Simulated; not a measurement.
A 4-atom cell of CsS started from a crystallographic database, relaxed with r2SCAN. The symmetry is Immm (No. 71, orthorhombic); conventional cell a = 5.204 Å, b = 7.400 Å, c = 8.947 Å, 43.06 Å³ an atom. Around Cs lie 6 S at 3.50–3.56 Å; around S lie 1 S at 2.11 Å and 6 Cs at 3.50–3.56 Å.

The questions ask for values computed with a PAW code on this geometry. The values are computed, non-magnetic, and not measurements.

Q: What gap does r2SCAN give, and where are the band edges?

A: With r2SCAN the valence top lies at Γ and the conduction bottom at Γ–Y₀ (0.50 of the way from Γ), 2.01 eV higher; the smallest vertical gap, at Γ–Y₀ (0.40 of the way from Γ), is 2.23 eV.

Q: Estimate the gap with PBE on 6×6×6.

A: With PBE the valence top lies at Γ and the conduction bottom at Γ–Y₀ (0.50 of the way from Γ), 1.71 eV higher; the smallest vertical gap, at Γ–Y₀ (0.40 of the way from Γ), is 1.93 eV. The gap differs by -0.30 eV from r2SCAN's.

Q: How does the gap change from r2SCAN to PBE+SOC (6×6×6)?

A: The PBE+SOC gap is indirect, 1.71 eV (Γ to Γ–Y₀ (0.50 of the way from Γ)), below the direct gap of 1.93 eV at Γ–Y₀ (0.40 of the way from Γ). Spin-orbit coupling itself accounts for 0.00 eV. The gap differs by -0.30 eV from r2SCAN's.

Q: What does HSE06 give for the gap (4×4×4 mesh)?

A: HSE06 gives an indirect gap of 2.70 eV, from Γ to Γ–Y₀ (0.50 of the way from Γ); the least direct gap is 2.92 eV at Γ–Y₀ (0.40 of the way from Γ). The gap differs by +0.69 eV from r2SCAN's.

Q: What does PBE0 give for the gap (4×4×4 mesh)?

A: PBE0 gives an indirect gap of 3.43 eV, from Γ to Γ–Y₀ (0.50 of the way from Γ); the least direct gap is 3.65 eV at Γ–Y₀ (0.40 of the way from Γ). The gap differs by +1.42 eV from r2SCAN's.

Q: Relaxed again with PBEsol, is the cell stable at the zone centre, and where do its optical modes lie?

A: All optical modes at Γ are real, from 49 to 485 cm⁻¹ without the longitudinal term; this says nothing of other wave vectors. The long-range field leaves the highest mode where it is.

Only the levels marked +SOC include spin-orbit coupling.

Where an edge lies off the special points, it is a point of the mesh or the k point where a search put PBE's edge or least direct gap, reused for the other functionals, whose own edges may lie a little apart.

The meshes of the hybrids are coarse, so their gaps aren't converged to the digits shown.

Timing: 9 timed runs behind this took 7.7 s to 7.7 min of wall time each (median 50 s), on 2 threads (processor not recorded). Of these: PBE band structure (4 atoms), 7.7 s; r2SCAN single point (4 atoms), 15 s; PBEsol relaxation (4 atoms), 45 s; r2SCAN relaxation (4 atoms), 56 s; HSE06 single point (4 atoms), 6.9 min; PBEsol phonon run, 7.7 min. Launch command: `dft run input.yaml --threads 2 --pin off --max-ram 2211MiB --backend cpu --events-out ev --progress --plain --runs-dir out`. This isn't a like-for-like benchmark. The program was a development build.
